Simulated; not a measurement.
Si: from supercell energies to defect levels (Te on the Si site)

Method: DFT PBEsol, scalar-relativistic, plane waves, PAW. (420 eV cutoff, 3×3×3 k-mesh, Gaussian smearing of 0.02 eV, collinear spin in charge +1 alone)

Host crystal, relaxed:

```
CELL_PARAMETERS angstrom
0.00000 2.71692 2.71692
2.71692 0.00000 2.71692
2.71692 2.71692 0.00000
ATOMIC_POSITIONS crystal
Si 0.75000 0.75000 0.75000
Si 0.50000 0.50000 0.50000
```

The Te on the Si site was set at (0.750, 0.750, 0.750) of the host cell, in a supercell of 32 sites (642 Å³), relaxed at fixed cell in each charge q, from a start with the atoms near it displaced at random. The host's Kohn–Sham gap is 0.46 eV and its static dielectric constant 13.3 (mean). For each charge: the supercell's free energy over the neutral one with q electrons exchanged at the valence band top, F(q) − F(0) + qE_v; the image-charge term; and the term that aligns the potential far from the defect with the host's.

Spin-orbit coupling is left out, which matters for the bands and energies of heavy elements.

| q | F(q) − F(0) + qE_v (eV) | image charge (eV) | alignment (eV) |
| --- | --- | --- | --- |
| +2 | -1.809 | 0.726 | 0.723 |
| +1 | -0.974 | 0.181 | 0.424 |
| 0 | 0.000 | 0.000 | 0.000 |

Q: Add the terms and find the levels between neighbouring charges, ε(q/q′) = [A(q′) − A(q)]/(q − q′), with and without the two corrections.

A: A(q): -0.361 eV for +2, -0.368 eV for +1, 0.000 eV for 0.
```tsv
level	corrected (eV over E_v)	uncorrected (eV)
(+2/+1)	-0.01	0.84
(+1/0)	0.37	0.97
```

As a check, a point charge in a simple cubic cell of this volume has q²αe²/(2εL) = 0.178 q² eV (e² = 14.40 eV Å, α = 2.837, L = 8.63 Å); the shape of the real cell can change it somewhat. The term grows as q², so it pushes donor levels down and acceptor levels up. The program doubts the alignment for q = +2, +1, so levels beside it are uncertain by about that term.

Q: Which of these charges is lowest with the Fermi level at the valence band top, at mid-gap and at the conduction band bottom?

A: The line A(q) + qE_F that lies lowest gives the charge: +1 at E_F = 0.00 eV, +1 at E_F = 0.23 eV, 0 at E_F = 0.46 eV. (+2/+1) falls outside this Kohn–Sham gap, so the change of charge isn't reached within it; the real gap is usually wider and may hold a localised level, while a level that comes from a carrier in the host's bands only marks the band edge and moves with it. In charge +1, 0 the cell has partly filled levels, from a carrier spread over the host's bands, a defect level that the small cell broadens into a band, or a degenerate defect level, so the levels beside it are doubtful. Without the alignment that the program doubts, the level (+2/+1) would lie at 0.29 eV, inside the gap, so these runs don't decide whether the defect changes charge there. Without the alignment that the program doubts, the level (+1/0) would lie at 0.79 eV, outside the gap, so these runs don't decide whether the defect changes charge there. Charges beyond those computed could lie lower near the band edges.

Q: The neutral defect forms at 1.68 eV with atoms taken from and returned to the elements. What are the formation energies at those three Fermi levels, and what share of sites would hold the defect at 1200 K with E_F at mid-gap, if the host still stood at that temperature?

A: E_f = E_f(0) + A(q) + qE_F = 1.32, 1.55, 1.68 eV. In the dilute limit the share is exp(−E_f/k_BT) = exp(−1.547/0.1034) = 3.2×10⁻⁷, leaving out degeneracy and vibrational entropy. Both elements stand at their elemental potentials, a limit that the host or competing compounds often put out of reach. The small cell and the narrow Kohn–Sham gap leave errors of tenths of an eV or more, which change the share by orders of magnitude.

Cost: 4 runs of about 53 core-minutes in all, on Intel Xeon Processor @ 2.10GHz (Emerald Rapids) (shared hosts).